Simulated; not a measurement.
## Equation of state of SrTe

```yaml
crystal:
  lattice:
    - [4.08792, 0.00000, 0.00000]
    - [0.00000, 4.08792, 0.00000]
    - [0.00000, 0.00000, 4.08792]
  atoms:
    - { symbol: Sr, position: [0.00000, 0.00000, 0.00000] }
    - { symbol: Te, position: [0.50000, 0.50000, 0.50000] }
```

Structure from Materials Project entry mp-10653 (possibly hypothetical), not relaxed further.

No spin–orbit coupling, which matters for the heavy atoms here.

Methods: DFT, r2SCAN, all-electron LAPW, scalar-relativistic; DFT, r2SCAN, PAW with the program's default frozen-core files, scalar-relativistic.

For LAPW: a Γ-centred 6×6×6 k mesh, Fermi–Dirac smearing of 0.01 eV, basis error target 0.5 meV/atom, no spin polarisation. PAW takes a cutoff of 500 eV at this cell (files made with PBE, cores remade for this functional). The runs share mesh, smearing and spin set-up. Plane-wave (PAW) pressures include the program's estimate of the Pulay term.

The cell above is scaled evenly, with fractional coordinates and shape held.

Problem. Estimate the equilibrium volume and bulk modulus that all-electron LAPW gives for this fixed shape.

Solution. V0 = 33.92 Å³/atom, B0 = 38 GPa, B0′ = 4.2, from a third-order Birch–Murnaghan fit to these pressures:
```json
{"V/V(cell)": "0.9405", "V (Å³/atom)": "32.124", "P, LAPW (GPa)": "2.34", "P, PAW (GPa)": "2.33", "gap on the k mesh, LAPW (eV)": "0.81"}
{"V/V(cell)": "0.9700", "V (Å³/atom)": "33.132", "P, LAPW (GPa)": "0.95", "P, PAW (GPa)": "0.95", "gap on the k mesh, LAPW (eV)": "0.87"}
{"V/V(cell)": "1.0000", "V (Å³/atom)": "34.157", "P, LAPW (GPa)": "-0.26", "P, PAW (GPa)": "-0.26", "gap on the k mesh, LAPW (eV)": "0.92"}
{"V/V(cell)": "1.0300", "V (Å³/atom)": "35.181", "P, LAPW (GPa)": "-1.29", "P, PAW (GPa)": "-1.29", "gap on the k mesh, LAPW (eV)": "0.96"}
{"V/V(cell)": "1.0600", "V (Å³/atom)": "36.206", "P, LAPW (GPa)": "-2.17", "P, PAW (GPa)": "-2.17", "gap on the k mesh, LAPW (eV)": "1.00"}
```

PAW's V0 lies 0.00 % from the all-electron value and its B0 0.0 %. Symmetry fixes shape and coordinates here, so this is the relaxed modulus.

Cost: 10 timed runs behind this (inputs of 2 atoms) took 6.1 to 14 s of wall time each (median 7.9 s), on one thread (processor not recorded). The program was a development build.
